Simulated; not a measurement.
# ZrO2 (P2_1/c): the equilibrium volume, part 2 of 2

At what volume is ZrO2 (P2_1/c) free of pressure?

DFT PBEsol, scalar-relativistic, plane waves, PAW. The steps go on from the part before.

**3. Relaxing cell and atoms**

The input, input.yaml:

```yaml
crystal:
  lattice:
    - [5.1539878368, 0.0, 0.0]
    - [0.0, 5.22810872, 0.0]
    - [-0.8738660202, 0.0, 5.2575678148]
  atoms:
    - { symbol: Zr, position: [0.72369083, 0.95785343, 0.79040241] }
    - { symbol: Zr, position: [0.72369083, 0.54214657, 0.29040241] }
    - { symbol: Zr, position: [0.27630917, 0.45785343, 0.70959759] }
    - { symbol: Zr, position: [0.27630917, 0.04214657, 0.20959759] }
    - { symbol: O, position: [0.0692086, 0.16628806, 0.84382813] }
    - { symbol: O, position: [0.0692086, 0.33371194, 0.34382813] }
    - { symbol: O, position: [0.55069697, 0.25742044, 0.02139567] }
    - { symbol: O, position: [0.44930303, 0.75742044, 0.47860433] }
    - { symbol: O, position: [0.55069697, 0.24257956, 0.52139567] }
    - { symbol: O, position: [0.44930303, 0.74257956, 0.97860433] }
    - { symbol: O, position: [0.9307914, 0.66628806, 0.65617187] }
    - { symbol: O, position: [0.9307914, 0.83371194, 0.15617187] }
basis:
  ecutwfc: 420
kpoints:
  mp_grid: { grid: [4, 4, 4] }
hamiltonian:
  xc: pbesol
scf:
  occupations: { method: gaussian, width: 0.02 }
output:
  forces: true
  stress: true
  eigenvalues: true
relax:
  adjacent_minimum: "off"
  f_tol: 0.005
  max_steps: 80
  cell: { stress_tol: 0.05 }
```

Started as:

```sh
> dft run input.yaml --threads 8 --pin off --max-ram 16384MiB --backend cpu --events-out ev --progress --plain --runs-dir out
```

Output:

```text
Warning: RAYON_NUM_THREADS=8 ignored (pool sized by the plan → 8); use --threads N
Engine: dft, x86_64-unknown-linux-gnu
Pseudopotentials: kind: paw
Pseudopotential: Zr, paw, valence charge 12, recommended cutoff 420 eV (normal), Zr.paw
Pseudopotential: O, paw, valence charge 6, recommended cutoff 420 eV (normal), O.paw
Functional definition: PBEsol
  exchange = pbesol_x
  correlation = pbesol_c
Crystal: 12 atoms, lattice volume = 141.668 Å³
Basis set: ecut = 420 eV, 2769 PW (Γ), exchange–correlation on 72×72×72 points (8 copies of the dense FFT grid, shifted against one another)
Bands: 60, of which v1, the nominal top of the filled ones, is band 48 counted from 1 (47 counted from 0)
Symmetry: 4 space group operations
Space group: P21/c (ITA 14), of the structure as read, at distance tolerance 5.2e-5 Å
k-points: 30 of 64
Non-local potential: Zr, projectors of the file, l = 0: 3, l = 1: 2, l = 2: 2, l = 3: 2
Non-local potential: O, projectors of the file, l = 0: 2, l = 1: 2, l = 2: 1
PAW form: soft (Blöchl's): semilocal exchange-correlation on the pseudo side does not see the compensation charge
PAW frozen core: Zr, regenerated for the run's functional, and the local potential with it (the file was generated under x = pbe(κ = 0.804, μ = 0.2195149727645171), c = pbe(β = 0.06672455060314922))
PAW frozen core: O, regenerated for the run's functional, and the local potential with it (the file was generated under x = pbe(κ = 0.804, μ = 0.2195149727645171), c = pbe(β = 0.06672455060314922))
PAW one-centre angular grid: Zr, 590 points (default); XC on 64 Gauss nodes
PAW one-centre angular grid: O, 110 points (default); XC on 64 Gauss nodes
Initial density: superposition of atomic densities (neutral atoms: chi_scale 0, normalization atom), corrected by the library's trained network
Initial wavefunctions: pseudopotential atomic-orbital guess
Functional: x = pbesol(κ = 0.804, μ = 0.12345679012345678), c = pbesol(β = 0.046)
SCF iter   1: F=—  HF=-21023.159650 eV  |F-HF|=—  |Δ(HF+E_count)|=         —  Δρ=1.84e-2  dr2=3.96e-1  ethr=1.77e-3  ⟨swp⟩=5.3  Hψ=6735  notcnv=0  defer=11
preconditioner: auto → Resta (q_TF=auto, 2.557 Å⁻¹)  ε∞=4.1  [insulator: Δε(μ)=3.387 eV  Ē_g=16.523 eV  σ=0.020 eV  W_gap=1.00  n_scr=34 (ndim 8)  ℏωp=29.3 eV  f_vac=0.028  D(μ)=0.00/eV (n_scr^D=0)  ε∞_Penn≈4.1]
SCF iter   2: F=—  HF=-21023.070444 eV  |F-HF|=—  |Δ(HF+E_count)|=   8.92e-2  Δρ=5.04e-3  dr2=2.32e-2  ethr=4.13e-4  ⟨swp⟩=2.0  Hψ=3112  notcnv=0  defer=184
SCF iter   3: F=—  HF=-21023.065980 eV  |F-HF|=—  |Δ(HF+E_count)|=   4.46e-3  Δρ=1.78e-3  dr2=2.69e-3  ethr=2.41e-5  ⟨swp⟩=2.0  Hψ=2641  notcnv=0  defer=184
SCF iter   4: F=—  HF=-21023.066221 eV  |F-HF|=—  |Δ(HF+E_count)|=   2.41e-4  Δρ=3.79e-4  dr2=1.92e-4  ethr=2.80e-6  ⟨swp⟩=2.0  Hψ=2980  notcnv=0  defer=184
SCF iter   5: F=—  HF=-21023.066229 eV  |F-HF|=—  |Δ(HF+E_count)|=   8.59e-6  Δρ=1.94e-4  dr2=5.00e-5  ethr=2.00e-7  ⟨swp⟩=2.0  Hψ=2576  notcnv=0  defer=184
SCF iter   6: F=—  HF=-21023.066208 eV  |F-HF|=—  |Δ(HF+E_count)|=   2.15e-5  Δρ=3.80e-5  dr2=2.36e-6  ethr=5.21e-8  ⟨swp⟩=2.0  Hψ=2436  notcnv=0  defer=184
SCF iter   7: F=—  HF=-21023.066210 eV  |F-HF|=—  |Δ(HF+E_count)|=   1.96e-6  Δρ=9.73e-6  dr2=1.80e-7  ethr=2.46e-9  ⟨swp⟩=2.0  Hψ=2331  notcnv=0  defer=184
SCF iter   8: F=-21023.066210 eV  HF=-21023.066210 eV  |F-HF|=4.23e-9  |Δ(HF+E_count)|=   1.64e-7  Δρ=2.10e-6  dr2=7.23e-9  ethr=1.04e-10  ⟨swp⟩=10.8  Hψ=7035  notcnv=0
SCF 1 converged in 8 iterations: F = -21023.066210 eV  dr2 = 7.23e-9
relax step   1: F+E_penalty+E_count = -21023.06621005 eV  Δ(F+E_penalty+E_count) = +0.000e0 eV  max|allowed force component| = 6.755e-2 eV/Å  Δτ_max = 0.0000 Å  P = -3.247 GPa  Ω = 141.668 Å³  (8 SCF iters, dr2 threshold 1.00e-7 eV, accepted)
Crystal: 12 atoms, lattice volume = 139.129 Å³
Basis set: ecut = 420 eV, 2727 PW (Γ), exchange–correlation on 72×72×72 points (8 copies of the dense FFT grid, shifted against one another)
Initial density: handed on by an earlier stage of this run
Initial wavefunctions: those handed on with the density
iter 1 solved again at ethr=7.59e-6 eV; its pass at ethr=3.10e-3 eV (dr2=7.28e-3 eV) is discarded
SCF iter   1: F=—  HF=-21023.099206 eV  |F-HF|=—  |Δ(HF+E_count)|=         —  Δρ=2.55e-3  dr2=7.65e-3  ethr=7.59e-6  ⟨swp⟩=3.3  Hψ=7637  notcnv=0  defer=2
preconditioner: auto → Resta (q_TF=auto, 2.565 Å⁻¹)  ε∞=4.1  [insulator: Δε(μ)=3.573 eV  Ē_g=16.737 eV  σ=0.020 eV  W_gap=1.00  n_scr=34 (ndim 8)  ℏωp=29.5 eV  f_vac=0.020  D(μ)=0.00/eV (n_scr^D=0)  ε∞_Penn≈4.1]
SCF iter   2: F=—  HF=-21023.097283 eV  |F-HF|=—  |Δ(HF+E_count)|=   1.92e-3  Δρ=9.75e-4  dr2=1.54e-3  ethr=7.59e-6  ⟨swp⟩=2.0  Hψ=3082  notcnv=0
SCF iter   3: F=—  HF=-21023.096968 eV  |F-HF|=—  |Δ(HF+E_count)|=   3.15e-4  Δρ=4.99e-4  dr2=4.17e-4  ethr=1.60e-6  ⟨swp⟩=2.3  Hψ=2646  notcnv=0
SCF iter   4: F=—  HF=-21023.096878 eV  |F-HF|=—  |Δ(HF+E_count)|=   8.99e-5  Δρ=1.30e-4  dr2=2.69e-5  ethr=4.34e-7  ⟨swp⟩=2.0  Hψ=2540  notcnv=0
SCF iter   5: F=—  HF=-21023.096890 eV  |F-HF|=—  |Δ(HF+E_count)|=   1.22e-5  Δρ=4.86e-5  dr2=2.84e-6  ethr=2.80e-8  ⟨swp⟩=2.0  Hψ=2633  notcnv=0
SCF iter   6: F=-21023.096890 eV  HF=-21023.096890 eV  |F-HF|=6.41e-7  |Δ(HF+E_count)|=   5.37e-7  Δρ=3.16e-5  dr2=1.17e-6  ethr=1.25e-9  ⟨swp⟩=7.4  Hψ=7709  notcnv=0
SCF 2 converged in 6 iterations: F = -21023.096890 eV  dr2 = 1.17e-6
relax step   2: F+E_penalty+E_count = -21023.09688974 eV  Δ(F+E_penalty+E_count) = -3.068e-2 eV  max|allowed force component| = 4.553e-2 eV/Å  Δτ_max = 0.0077 Å  P = +0.874 GPa  Ω = 139.129 Å³  energy of the carried Pulay correction = +1.135e-2 eV  (6 SCF iters, dr2 threshold 1.20e-6 eV, accepted)
Crystal: 12 atoms, lattice volume = 139.669 Å³
Basis set: ecut = 420 eV, 2735 PW (Γ), exchange–correlation on 72×72×72 points (8 copies of the dense FFT grid, shifted against one another)
iter 1 solved again at ethr=5.09e-7 eV; its pass at ethr=3.10e-3 eV (dr2=4.89e-4 eV) is discarded
SCF iter   1: F=—  HF=-21023.096599 eV  |F-HF|=—  |Δ(HF+E_count)|=         —  Δρ=6.52e-4  dr2=4.04e-4  ethr=5.09e-7  ⟨swp⟩=3.0  Hψ=7037  notcnv=0
preconditioner: auto → Resta (q_TF=auto, 2.563 Å⁻¹)  ε∞=4.1  [insulator: Δε(μ)=3.597 eV  Ē_g=16.709 eV  σ=0.020 eV  W_gap=1.00  n_scr=34 (ndim 8)  ℏωp=29.5 eV  f_vac=0.023  D(μ)=0.00/eV (n_scr^D=0)  ε∞_Penn≈4.1]
SCF iter   2: F=—  HF=-21023.096485 eV  |F-HF|=—  |Δ(HF+E_count)|=   1.14e-4  Δρ=2.86e-4  dr2=7.63e-5  ethr=4.20e-7  ⟨swp⟩=2.0  Hψ=2525  notcnv=0
SCF iter   3: F=—  HF=-21023.096473 eV  |F-HF|=—  |Δ(HF+E_count)|=   1.13e-5  Δρ=1.34e-4  dr2=2.08e-5  ethr=7.95e-8  ⟨swp⟩=2.0  Hψ=2471  notcnv=0
SCF iter   4: F=—  HF=-21023.096472 eV  |F-HF|=—  |Δ(HF+E_count)|=   1.45e-6  Δρ=3.13e-5  dr2=1.63e-6  ethr=2.17e-8  ⟨swp⟩=2.1  Hψ=2667  notcnv=0
SCF iter   5: F=-21023.096472 eV  HF=-21023.096473 eV  |F-HF|=4.73e-7  |Δ(HF+E_count)|=   6.10e-7  Δρ=2.40e-5  dr2=6.56e-7  ethr=1.25e-9  ⟨swp⟩=8.5  Hψ=7936  notcnv=0
SCF 3 converged in 5 iterations: F = -21023.096472 eV  dr2 = 6.56e-7
relax step   3: F+E_penalty+E_count = -21023.09647212 eV  Δ(F+E_penalty+E_count) = +4.176e-4 eV  max|allowed force component| = 2.279e-2 eV/Å  Δτ_max = 0.0041 Å  P = +0.043 GPa  Ω = 139.669 Å³  energy of the carried Pulay correction = +8.918e-3 eV  (5 SCF iters, dr2 threshold 1.20e-6 eV, accepted)
[... 9 lines left out ...]
relax step   4: F+E_penalty+E_count = -21023.09649910 eV  Δ(F+E_penalty+E_count) = -2.698e-5 eV  max|allowed force component| = 1.405e-2 eV/Å  Δτ_max = 0.0014 Å  P = -0.042 GPa  Ω = 139.705 Å³  energy of the carried Pulay correction = +8.761e-3 eV  (5 SCF iters, dr2 threshold 6.00e-8 eV, accepted)
[... 9 lines left out ...]
relax step   5: F+E_penalty+E_count = -21023.09694405 eV  Δ(F+E_penalty+E_count) = -4.449e-4 eV  max|allowed force component| = 7.283e-3 eV/Å  Δτ_max = 0.0072 Å  P = -0.016 GPa  Ω = 139.653 Å³  energy of the carried Pulay correction = +8.991e-3 eV  (5 SCF iters, dr2 threshold 6.34e-8 eV, accepted)
[... 11 lines left out ...]
relax step   6: F+E_penalty+E_count = -21023.09717059 eV  Δ(F+E_penalty+E_count) = -2.265e-4 eV  max|allowed force component| = 3.181e-3 eV/Å  Δτ_max = 0.0056 Å  P = +0.008 GPa  Ω = 139.608 Å³  energy of the carried Pulay correction = +9.193e-3 eV  (7 SCF iters, dr2 threshold 3.31e-9 eV, accepted)
[... 9 lines left out ...]
relax step   7: F+E_penalty+E_count = -21023.08846628 eV  Δ(F+E_penalty+E_count) = +8.704e-3 eV  max|allowed force component| = 3.125e-3 eV/Å  Δτ_max = 0.0000 Å  P = -0.100 GPa  Ω = 139.608 Å³  stress off target by 1.53e-1 GPa  SCF on the basis re-selected at this cell (its energy is not comparable with the rows above)  (6 SCF iters)
[... 10 lines left out ...]
relax step   8: F+E_penalty+E_count = -21023.08885977 eV  Δ(F+E_penalty+E_count) = -3.935e-4 eV  max|allowed force component| = 1.074e-3 eV/Å  Δτ_max = 0.0030 Å  P = -0.004 GPa  Ω = 139.530 Å³  energy of the carried Pulay correction = +3.470e-4 eV  (5 SCF iters, dr2 threshold 5.87e-8 eV, accepted)
iter 1 solved again at ethr=1.14e-8 eV; its pass at ethr=3.10e-3 eV (dr2=1.10e-5 eV) is discarded
SCF iter   1: F=—  HF=-21023.088562 eV  |F-HF|=—  |Δ(HF+E_count)|=         —  Δρ=8.45e-6  dr2=3.68e-8  ethr=1.14e-8  ⟨swp⟩=4.0  Hψ=12945  notcnv=0
preconditioner: auto → Resta (q_TF=auto, 2.563 Å⁻¹)  ε∞=4.1  [insulator: Δε(μ)=3.588 eV  Ē_g=16.714 eV  σ=0.020 eV  W_gap=1.00  n_scr=34 (ndim 8)  ℏωp=29.5 eV  f_vac=0.022  D(μ)=0.00/eV (n_scr^D=0)  ε∞_Penn≈4.1]
SCF iter   2: F=—  HF=-21023.088546 eV  |F-HF|=—  |Δ(HF+E_count)|=   1.59e-5  Δρ=3.56e-6  dr2=5.47e-9  ethr=3.83e-11  ⟨swp⟩=2.0  Hψ=3241  notcnv=0
SCF iter   3: F=—  HF=-21023.088546 eV  |F-HF|=—  |Δ(HF+E_count)|=   2.92e-9  Δρ=1.99e-6  dr2=1.16e-9  ethr=5.69e-12  ⟨swp⟩=2.0  Hψ=2426  notcnv=0
SCF iter   4: F=—  HF=-21023.088546 eV  |F-HF|=—  |Δ(HF+E_count)|=   2.13e-9  Δρ=4.57e-7  dr2=2.13e-10  ethr=1.21e-12  ⟨swp⟩=2.0  Hψ=2518  notcnv=0
SCF iter   5: F=-21023.088546 eV  HF=-21023.088546 eV  |F-HF|=1.82e-11  |Δ(HF+E_count)|=  1.46e-11  Δρ=1.75e-7  dr2=3.14e-11  ethr=1.00e-12  ⟨swp⟩=4.2  Hψ=5556  notcnv=0
SCF 9 converged in 5 iterations: F = -21023.088546 eV  dr2 = 3.14e-11
relax step   9: F+E_penalty+E_count = -21023.08854623 eV  Δ(F+E_penalty+E_count) = +3.135e-4 eV  max|allowed force component| = 1.064e-3 eV/Å  Δτ_max = 0.0000 Å  P = -0.007 GPa  Ω = 139.530 Å³  stress off target by 1.30e-2 GPa  SCF on the basis re-selected at this cell (its energy is not comparable with the rows above)  (5 SCF iters)
basis re-selected at this cell: Δ(F+E_penalty+E_count) = +3.135e-4 eV, ΔP = -0.002 GPa vs the last step (what re-selecting the basis moved, of the pressure what is left beyond the Pulay correction that the steps carried, after the strain that the cell walked since its last selection, with what the two solves' SCF thresholds leave and, on support functions, any second-order correction that the steps lacked; it is no measure of the basis error at this ecutwfc). This SCF's stress stands 1.30e-2 GPa from its target on what of the cell is left free (relax.cell.stress_tol is 5.00e-2 GPa) and its largest allowed force component is 1.06e-3 eV/Å (relax.f_tol is 5.00e-3 eV/Å): within both
SCF converged after 5 iterations
Free energy (F): -21023.088546 eV
Harris-Foulkes:  -21023.088546 eV  (|F-HF|=1.82e-11)
Internal energy: -21023.088546 eV  (E = F + TS)
E sigma→0 (E₀):  -21023.088546 eV
Fermi energy:    12.289840 eV
--- Per-component energies (eV) ---
  E_band       = -360.426328
  E_kinetic    = 2745.979992
  E_local      = -5048.280797  (includes V_loc(G=0)·N_el)
  E_nonlocal   = 694.877086
  E_hartree    = 1686.708873
  E_xc         = -1233.839803
  E_vxc        = -1521.324529  (∫ρ·V_xc dr)
  E_paw        = -12814.316310  (= ΣΔE_a)
  E_vpaw       = -605.115504  (= ΣTr[D̂ρ^β])
  E_aug_tail   = 0.019863  (compensation charges beyond the density's cutoff)
  E_ewald      = -7055.182635
  E_core_change = 0.945185  (= ΣΔE_core)
  E_smearing   = -0.000000  (= −TS)
  E_closure    = -0.000000  (closes the sum)
  Σ components = -21023.088546   (vs F -21023.088546, Δ=0.00e0)
--- Forces (eV/Å), atoms counted from 1 ---
  atom   1  Zr     0.00019649    -0.00024300    -0.00014482
  atom   2  Zr     0.00019649     0.00024300    -0.00014482
  atom   3  Zr    -0.00019649    -0.00024300     0.00014482
  atom   4  Zr    -0.00019649     0.00024300     0.00014482
  atom   5  O      0.00106351     0.00063839    -0.00020488
  atom   6  O      0.00106351    -0.00063839    -0.00020488
  atom   7  O      0.00037987    -0.00002402    -0.00020480
  atom   8  O     -0.00037987    -0.00002402     0.00020480
  atom   9  O      0.00037987     0.00002402    -0.00020480
  atom  10  O     -0.00037987     0.00002402     0.00020480
  atom  11  O     -0.00106351     0.00063839     0.00020488
  atom  12  O     -0.00106351    -0.00063839     0.00020488
  max |Σ_I F_I| component: 4.34e-19 eV/Å
--- Stress (GPa, compression-positive) ---
       -0.008631       0.000000       0.001257
        0.000000       0.001039       0.000000
        0.001257       0.000000      -0.012640
  P = ⅓ Tr σ = -0.0067 GPa (-0.067 kbar)
--- Band table (eV; the first three rows and the last of 30) ---
  k-point 0: bands = ["-36.8388", "-36.7710", "-36.7631", "-36.7611", "-15.5759", "-15.5125", "-15.5104", "-15.1441", "-15.0506", "-14.9982", "-14.9287", "-14.8953", "-14.8546", "-14.8218", "-14.7768", "-14.6935", "-7.0732", "-6.0613", "-5.8860", "-5.7853", "-5.2393", "-5.1174", "-4.9010", "-4.7776", "5.3670", "5.3946", "5.8937", "6.0240", "6.0329", "6.3985", "7.2331", "7.3812", "7.6400", "7.8234", "7.9324", "7.9987", "8.6035", "8.6576", "8.6662", "8.7140", "8.8820", "9.3361", "9.3745", "9.6590", "9.8446", "9.9966", "10.3182", "10.4959", "14.4822", "14.8836", "15.1747", "15.4449", "15.5003", "15.9360", "16.1380", "16.3536", "16.4537", "16.9543", "16.9554", "17.1793"]
  k-point 1: bands = ["-36.8284", "-36.7792", "-36.7633", "-36.7632", "-15.5191", "-15.4531", "-15.4146", "-15.2098", "-15.1482", "-14.9455", "-14.9412", "-14.9162", "-14.8614", "-14.8170", "-14.7912", "-14.7904", "-6.8177", "-5.9943", "-5.8715", "-5.7663", "-5.3019", "-5.2066", "-5.0371", "-4.8480", "5.5345", "5.6693", "6.0095", "6.1658", "6.4096", "6.6271", "7.0402", "7.3114", "7.3234", "7.7783", "7.9331", "8.0768", "8.2176", "8.4449", "8.5758", "8.7620", "8.9715", "9.0815", "9.2915", "9.5250", "9.8479", "9.9307", "10.1507", "10.2724", "14.5645", "14.9062", "14.9143", "15.3185", "15.8688", "15.9347", "16.3526", "16.3684", "16.6253", "16.7125", "17.2150", "17.5285"]
  k-point 2: bands = ["-36.8035", "-36.8035", "-36.7636", "-36.7636", "-15.3680", "-15.3680", "-15.3218", "-15.3218", "-15.1505", "-15.1505", "-14.8955", "-14.8955", "-14.8796", "-14.8796", "-14.8110", "-14.8110", "-6.2236", "-6.2236", "-5.8699", "-5.8699", "-5.2583", "-5.2583", "-5.0711", "-5.0711", "5.8903", "5.8903", "6.3632", "6.3632", "6.7251", "6.7251", "7.0412", "7.0412", "7.4063", "7.4063", "7.7472", "7.7472", "8.1169", "8.1169", "8.6257", "8.6257", "8.9508", "8.9508", "9.4958", "9.4958", "9.7358", "9.7358", "10.0416", "10.0416", "14.7264", "14.7264", "15.0370", "15.0370", "16.0046", "16.0046", "16.4889", "16.4889", "16.6763", "16.6763", "17.4276", "17.4276"]
  k-point 29: bands = ["-36.7927", "-36.7927", "-36.7742", "-36.7742", "-15.5416", "-15.5416", "-15.4769", "-15.4769", "-14.9275", "-14.9275", "-14.8549", "-14.8549", "-14.8371", "-14.8371", "-14.7606", "-14.7606", "-6.3585", "-6.3585", "-6.0914", "-6.0914", "-5.0441", "-5.0441", "-4.9101", "-4.9101", "6.1360", "6.1360", "6.4332", "6.4332", "6.6438", "6.6438", "7.0330", "7.0330", "7.7125", "7.7125", "7.8195", "7.8195", "8.2606", "8.2606", "8.3633", "8.3633", "9.0066", "9.0066", "9.2823", "9.2823", "9.4603", "9.4603", "9.8271", "9.8271", "14.5792", "14.5792", "15.1388", "15.1388", "15.5089", "15.5089", "15.9129", "15.9129", "16.7918", "16.7918", "16.7953", "16.7953"]
--- Relaxed structure (7 steps of the walk, 7 accepted, 2 SCFs on fresh bases) ---
  F+E_penalty+E_count = -21023.08854623 eV   max|allowed force component| = 1.064e-3 eV/Å   (the final SCF, on the basis selected at the relaxed cell)
  cell:  # Å, volume = 139.5303 Å³
    - [5.128211457465425, 1.6381510151970426e-18, -0.007377576301618008]
    - [1.6617097048769889e-18, 5.21125684184142, 8.055019949094365e-18]
    - [-0.8770214420219585, 7.822657135829782e-18, 5.222337699038029]
  atoms:
    - { symbol: Zr, position: [0.7228106593133043, 0.9567564613135643, 0.7906129401059602] }
    - { symbol: Zr, position: [0.7228106593133045, 0.5432435386864357, 0.29061294010596017] }
    - { symbol: Zr, position: [0.2771893406866954, 0.4567564613135642, 0.7093870598940397] }
    - { symbol: Zr, position: [0.2771893406866953, 0.04324353868643578, 0.20938705989403983] }
    - { symbol: O, position: [0.07002622922335623, 0.16343384333327046, 0.8412524396833727] }
    - { symbol: O, position: [0.07002622922335623, 0.33656615666672945, 0.34125243968337277] }
    - { symbol: O, position: [0.5513853866047556, 0.2577270926473758, 0.0203441972587021] }
    - { symbol: O, position: [0.4486146133952444, 0.7577270926473757, 0.479655802741298] }
    - { symbol: O, position: [0.5513853866047556, 0.24227290735262413, 0.5203441972587021] }
    - { symbol: O, position: [0.4486146133952444, 0.7422729073526242, 0.9796558027412976] }
    - { symbol: O, position: [0.9299737707766434, 0.6634338433332704, 0.6587475603166272] }
    - { symbol: O, position: [0.9299737707766437, 0.8365661566667295, 0.15874756031662718] }
```

It took 13 s on 8 threads of INTEL XEON PLATINUM 8581C at 2.10GHz (Emerald Rapids), shared host; peak memory 0.88 GiB.

The steps of the relaxation:

```
step  energy from step 1 (meV/atom)  largest force component (eV/Å)  pressure (GPa)  volume (Å³/atom)
   1                            0.0                           0.068           -3.25            11.806
   2                           -2.6                           0.046            0.87            11.594
   3                           -2.5                           0.023            0.04            11.639
   4                           -2.5                           0.014           -0.04            11.642
   5                           -2.6                           0.007           -0.02            11.638
   6                           -2.6                           0.003            0.01            11.634
   7                           -1.9                           0.003           -0.10            11.634
   8                           -1.9                           0.001            0.00            11.628
   9                           -1.9                           0.001           -0.01            11.628
```

Step 1 is the start. Step 7 repeats a cell on a basis chosen anew, so the energy can jump there without a move. Step 9 repeats the geometry before it on a plane-wave basis chosen anew for the final cell, which leaves the energy as it was. The run keeps the 4 symmetry operations that it found, so it can't reach a distortion that breaks them.

In short: volume 11.628 Å³/atom, pressure -0.01 GPa, mesh gap 3.59 eV.

**4. The cell, before and after**

The cell before and after:

| cell as typed | before | after | change |
| --- | --- | --- | --- |
| a (Å) | 5.154 | 5.128 | -0.5 % |
| b (Å) | 5.228 | 5.211 | -0.3 % |
| c (Å) | 5.330 | 5.295 | -0.6 % |
| β (°) | 99.44 | 99.62 | +0.18° |
| volume (Å³/atom) | 11.806 | 11.628 | -1.5 % |
| shortest distance (Å) | 2.056 | 2.050 | -0.3 % |
| space group | P2_1/c | P2_1/c | same |

**5. What came out**

This closing draws on all 2 parts. Changes of volume or cell count from the first structure of part 1.

| quantity | value |
| --- | --- |
| volume | 11.628 Å³/atom |
| pressure | -0.01 GPa |
| conventional cell | a = 5.128 Å, b = 5.211 Å, c = 5.295 Å, α = 90.00°, β = 99.62°, γ = 90.00° |
| gap on the mesh | 3.59 eV |

What this shows: Over the 2 runs shown the cell moved from 11.81 to 11.63 Å³/atom, a change of -1.5 %, where the pressure is zero within 0.01 GPa.

These are semilocal Kohn-Sham gaps, which aren't the measured quantity. Such gaps usually fall short of the measured ones.
